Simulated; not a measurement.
**Ba3V2O8 — electric field gradients**

The cell is a COD entry whose atoms were relaxed with PBE, the cell held.

Space group R-3m:H (No. 166); a = 5.7733, c = 21.3390 Å, γ = 120.00°.

```
site  Wyckoff  site symmetry       x       y       z
 Ba1       3a            -3m  0.0000  0.0000  0.0000
 Ba2       6c             3m  0.0000  0.0000  0.7947
   V       6c             3m  0.0000  0.0000  0.4070
  O6      18h             .m  0.3244  0.1622  0.4344
 O12       6c             3m  0.0000  0.0000  0.3271
```

One atom of each set is listed; the run and its k-mesh use a cell of 13 atoms with edges of 7.86, 7.86, 7.86 Å.

Level of theory: DFT, PBE, plane waves and PAW, scalar-relativistic, 420 eV cutoff, Γ-centred 5×5×5 k-points, Fermi–Dirac smearing 0.02 eV.

Conventions: |V_zz| ≥ |V_yy| ≥ |V_xx|, η = (V_xx − V_yy)/V_zz, C_Q = eQV_zz/h.

¹³⁵Ba: I = 3/2, Q = 153.0 mb; 51V: I = 7/2, Q = -52.00 mb; ¹⁷O: I = 5/2, Q = -25.58 mb. Quadrupole moments are those of Pyykkö's year-2017 table.

Task: Which values are expected at the nuclei?

Result: 

| site | atoms | first shell | V_zz (10²¹ V/m²) | η | C_Q (MHz) |
| --- | --- | --- | --- | --- | --- |
| Ba1 | 1 | 6 O at 2.75 Å | -20.3 | 0.00 | -75.1 |
| Ba2 | 2 | 10 O at 2.60–2.94 Å | -10.18 | 0.00 | -37.7 |
| V | 2 | 4 O at 1.71–1.72 Å | -0.92 | 0.00 | 1.16 |
| O6 | 6 | 1 V at 1.72 Å; also 4 Ba at 2.75–2.94 Å | -1.74 | 0.15 | 1.08 |
| O12 | 2 | 1 V at 1.71 Å; also 4 Ba at 2.60–3.34 Å | 0.59 | 0.00 | -0.362 |

An axis of threefold or higher order runs through Ba1, Ba2, V and O12, so V_zz lies along it and η is zero.

Without spin–orbit coupling (the program notes it for Ba) the gradients can shift by some per cent, and by up to a factor of two, as the program warns.

The run behind this (13 atoms in its input) needed 51 s on one thread of Intel Xeon 6975P-C (Granite Rapids). Launch command: `dft run input.yaml --threads 1 --pin off --max-ram 2560MiB --backend cpu --events-out ev --progress --plain --runs-dir out`. The host was shared, and the program was a development build.
